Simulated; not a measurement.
The system is SbPbS2.

```
CELL_PARAMETERS angstrom
4.29344 0.00000 0.00000
0.00000 1.98201 5.97415
0.00000 -1.98201 5.97415
ATOMIC_POSITIONS crystal
Pb 0.50000 0.11827 0.11827
Sb 0.00000 0.86761 0.86761
S 0.00000 0.65492 0.65492
S 0.50000 0.35921 0.35921
```

The cell comes from a database or a generator and needn't be the stable form of this composition.

| Item | Value |
| --- | --- |
| Program | unnamed code |
| Task | single point |
| Functional | PBE |
| Potentials or basis | built-in PAW |
| Cutoff | 420 eV (not typed: the program's choice for these potentials) |
| k mesh | 6 × 7 × 7 |
| Occupations | fermi-dirac, width 0.05 eV |
| Spin | no spin polarisation |

On this cell: pressure 0.0 GPa; largest force 0.033 eV/Å; band gap on the k mesh none (metal or under the smearing width).

The same run follows on a disturbed copy (atoms moved at random, drawn with an rms of 0.05 Å):

```
CELL_PARAMETERS angstrom
4.29344 0.00000 0.00000
0.00000 1.98201 5.97415
0.00000 -1.98201 5.97415
ATOMIC_POSITIONS crystal
Pb 0.50011 0.11240 0.12710
Sb 0.99576 0.87422 0.86944
S 0.99180 0.65344 0.65570
S 0.50101 0.35291 0.36206
```

**Question.** What changes?

**Answer.** The energy (extrapolated to zero smearing) moves by +2.7 meV/atom; pressure -0.3 GPa; largest force 0.320 eV/Å; band gap on the k mesh none (metal or under the smearing width).

Forces on the atoms (eV/Å):
```
Pb  -0.016  0.034 -0.027
Sb  -0.012  0.012 -0.320
S    0.032 -0.038  0.184
S   -0.004 -0.008  0.162
```

Stress tensor (GPa, compression positive):
```
 0.31 -0.02  0.01
-0.02 -0.74 -0.07
 0.01 -0.07 -0.46
```

Of two timed runs behind this (PBE single point; inputs of 4 atoms), the shorter needed 11 s of wall time and the longer 25 s, on 2 threads of Arm Neoverse V1. Launch command: `dft run input.yaml --threads 2 --pin off --max-ram 5120MiB --backend cpu --events-out ev --progress --plain --runs-dir out`. The hosts were shared, so the times are rough. The program was a development build.
